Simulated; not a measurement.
A run on Al$_{2}$Cu that went wrong

The input below was meant for crystalline Al$_{2}$Cu, with r2SCAN, plane waves and PAW.

```yaml
crystal:
  lattice:
    - [2.1723678952, 0.0, 0.0]
    - [0.0, 2.1723678952, 0.0]
    - [0.0, 0.0, 1.5300163394]
  atoms:
    - { symbol: Al, position: [0.5, 0.0, 0.5] }
    - { symbol: Al, position: [0.0, 0.5, 0.5] }
    - { symbol: Cu, position: [0.0, 0.0, 0.0] }
basis:
  ecutwfc: 500
kpoints:
  mp_grid: { grid: [10, 10, 14] }
hamiltonian:
  xc: r2scan
scf:
  occupations: { method: gaussian, width: 0.1 }
  max_iter: 99
output:
  forces: true
  stress: true
  eigenvalues: true
```

Command:

```bash
dft run input.yaml --threads 1 --pin off --max-ram 2560MiB --backend cpu --events-out ev --progress --plain --runs-dir out
```

Output, shortened (HF is the Harris–Foulkes energy, dr2 the density residual in eV):

```text
Pseudopotential: Al, paw, valence charge 3, recommended cutoff 500 eV (meta_gga)
Pseudopotential: Cu, paw, valence charge 19, recommended cutoff 500 eV (meta_gga)
Crystal: 3 atoms, lattice volume = 7.220 Å³
Basis set: ecut = 500 eV, 177 PW (Γ), exchange–correlation on 64×64×48 points (64 copies of the dense FFT grid, shifted against one another)
Bands: 17, of which v1, the nominal top of the filled ones, is band 13 counted from 1 (12 counted from 0)
Symmetry: 16 space group operations
Space group: P4/mmm (ITA 123), of the structure as read, at distance tolerance 1.9e-5 Å
k-points: 168 of 1400
PAW frozen core: Al, regenerated for the run's functional (the file was generated under x = pbe(κ = 0.804, μ = 0.2195), c = pbe(β = 0.0667))
PAW frozen core: Cu, regenerated for the run's functional (the file was generated under x = pbe(κ = 0.804, μ = 0.2195), c = pbe(β = 0.0667))
Initial density: superposition of atomic densities, corrected by the library's trained network
SCF iter   1: HF=-7483.456316 eV  Δρ=7.51e-1  dr2=1.24e1  dr2_τ=3.79e0
SCF iter   2: HF=-7500.252975 eV  Δρ=3.84e-1  dr2=3.33e0  dr2_τ=5.45e-1
SCF iter   3: HF=-7507.502686 eV  Δρ=1.86e-1  dr2=1.07e0  dr2_τ=5.90e-2
SCF iter   4: HF=-7508.314491 eV  Δρ=8.88e-2  dr2=4.27e-1  dr2_τ=2.29e-2
   ...
SCF iter   7: HF=-7508.178891 eV  Δρ=5.46e-4  dr2=8.48e-6  dr2_τ=4.47e-7
SCF iter   8: HF=-7508.178897 eV  Δρ=6.36e-5  dr2=8.06e-8  dr2_τ=9.93e-9
SCF iter   9: F=-7508.178897 eV  HF=-7508.178897 eV  Δρ=7.11e-6  dr2=7.20e-10  dr2_τ=1.42e-10
Error: refused after 9 iterations: one_centre_occupation = 2.05e0 (threshold 2.00e0); read on the Al atom at site 0 (counted from 0), in its partial waves of l = 2. The loop had accepted its state. The figure is how many electrons the atom's PAW partial-wave expansion lays in one spin orbital inside its sphere …
```

Problem. Why did this happen?

Solution. The fault is lattice vectors converted from bohr twice. Every length is 0.529 of its true value, so the cell is crushed to 15 % of its volume. The cure is the vectors in angstrom.

Mended input, as a difference (which also takes the iteration limit of the reference run):

```diff
 crystal:
   lattice:
-    - [2.1723678952, 0.0, 0.0]
-    - [0.0, 2.1723678952, 0.0]
-    - [0.0, 0.0, 1.5300163394]
+    - [4.105182, 0.0, 0.0]
+    - [0.0, 4.105182, 0.0]
+    - [0.0, 0.0, 2.891313]
 scf:
-  max_iter: 99
```

With the mended input the run converges and gives no gap, a pressure of -2.16 GPa.

Time of the mended run: 13 s on 1 thread of Intel(R) Xeon(R) Platinum 8375C CPU @ 2.90GHz (Ice Lake), on a shared host, peak memory 0.57 GiB.